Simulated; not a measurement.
# GaAs: energy along a strain

GaAs, F-43m, a = 5.654 Å (as given, not relaxed at this level: 0.5 GPa). The program: r2SCAN, PAW, 500 eV, Γ-centred 8×8×8 mesh on 2 atoms, Gaussian smearing 0.05 eV; no spin polarisation. Cell vectors (Å): 0.000 2.827 2.827; 2.827 0.000 2.827; 2.827 2.827 0.000. The cell is strained by x per cent times the pattern (1 -1 0 0 0 0) in the order xx yy zz yz xz xy (engineering shears), with fractional coordinates held. y is the free energy over the start, V0 = 22.590 Å³/atom. Symmetry makes y even in x.

```
x (%) y (meV/atom)
-2.00             ?
-1.00          0.96
 0.00          0.00
 0.25          0.06
 0.50          0.24
 0.75          0.54
 1.25          1.50
 1.50          2.16
 1.75          2.94
```

Fit y = c2 x² + c4 x⁴ to the other rows, get the stiffness along the pattern, and predict the missing energy.

Least squares on the rows shown. y = 0.9600 x² + 0 x⁴. The clamped-ion stiffness p·C·p = 2 × 9.600 eV × 160.2 / 22.590 Å³ = 136 GPa (second derivative at the start, which stands under stress). At x = -2.00 the fit asked for gives 3.84 meV/atom. The run gave 3.84 meV/atom, the same to the digits shown.

The energy rises harmonically over the whole sampled range, and the prediction at -2.00 % holds because any quartic term is too small to resolve at the printed precision, not because it must vanish. The stiffness of 136 GPa equals twice C11 − C12, so it measures resistance to a tetragonal-type shear and is in line with the known elastic behaviour of GaAs. To first order this strain leaves all four bonds around each atom unchanged in length and alters only the angles between them. The restoring force therefore comes mainly from the directional sp3 bonding, which resists bond bending, rather than from bond stretching.

Holding the fractional coordinates costs nothing here: the strained crystal keeps three twofold axes through every atom, so symmetry forbids a force on either sublattice. The clamped-ion value is thus also the relaxed-ion one for this pattern, unlike for a shear such as yz, where internal displacement softens the response. C11 and C12 can't be separated from this strain alone.

Timing: 9 of the runs behind this (r2SCAN single point; inputs of 2 atoms) needed 21 to 35 s of wall time each (median 28 s), on one thread of AMD EPYC (Zen 3) or Intel Xeon at 2.5 GHz (Skylake/Cascade Lake). Launch command: `dft run input.yaml --threads 1 --pin off --max-ram 2560MiB --backend cpu --events-out ev --progress --plain --runs-dir out`. The hosts were shared, so the times are rough. The program was a development build.
